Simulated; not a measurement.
**Strain response of InP$_{3}$**

Level of theory: DFT r2SCAN, scalar-relativistic, plane waves, PAW. Settings: 500 eV cutoff, 6×6×6 k-mesh, Gaussian smearing of 0.10 eV, no spin polarisation.

Reference structure (relaxed):

```yaml
crystal:
  lattice:
    - [3.74150, 2.16016, 3.36925]
    - [-3.74150, 2.16016, 3.36925]
    - [0.00000, -4.32031, 3.36925]
  atoms:
    - { symbol: In, position: [0.27025, 0.27025, 0.27025] }
    - { symbol: In, position: [0.72975, 0.72975, 0.72975] }
    - { symbol: P, position: [0.79829, 0.24470, 0.79829] }
    - { symbol: P, position: [0.79829, 0.79829, 0.24470] }
    - { symbol: P, position: [0.24470, 0.79829, 0.79829] }
    - { symbol: P, position: [0.20171, 0.75530, 0.20171] }
    - { symbol: P, position: [0.75530, 0.20171, 0.20171] }
    - { symbol: P, position: [0.20171, 0.20171, 0.75530] }
```

Deformation: biaxial strain in the a-b plane, with the length and tilt of c and the atoms relaxed, all within the symmetry that the strain leaves. Energies are extrapolated to zero smearing. Stress is positive in compression, on the Cartesian axes of the cell above.

```tsv
strain (%)	ΔE (meV/atom)	a (Å)	b (Å)	c (Å)	σxx (GPa)	σyy (GPa)	σzz (GPa)	σyz (GPa)	σxz (GPa)	σxy (GPa)
-4.0	?	5.260	5.260	?	?	?	?	?	?	?
-2.0	4.9	5.369	5.369	5.586	2.72	0.41	0.97	0.62	0.00	0.00
+0.0	0.0	5.479	5.479	5.479	0.00	0.00	0.00	0.00	0.00	0.00
+2.0	?	5.588	5.588	?	?	?	?	?	?	?
+4.0	19.7	5.698	5.698	5.317	-5.11	-0.71	-1.71	-1.10	0.00	0.00
```

(1) Fill in the row at -4.0 %.

(2) Fill in the row at +2.0 %.

Results:

(1) ΔE 21.2 meV/atom; c 5.689 Å; σxx 5.91 GPa; σyy 0.89 GPa; σzz 2.17 GPa; σyz 1.39 GPa; σxz 0.00 GPa; σxy 0.00 GPa.

(2) ΔE 4.9 meV/atom; c 5.391 Å; σxx -2.62 GPa; σyy -0.37 GPa; σzz -0.93 GPa; σyz -0.60 GPa; σxz 0.00 GPa; σxy 0.00 GPa.

Cost: 5 runs of about 15 core-minutes in all, on Intel Xeon Platinum 8488C (Sapphire Rapids) (shared hosts).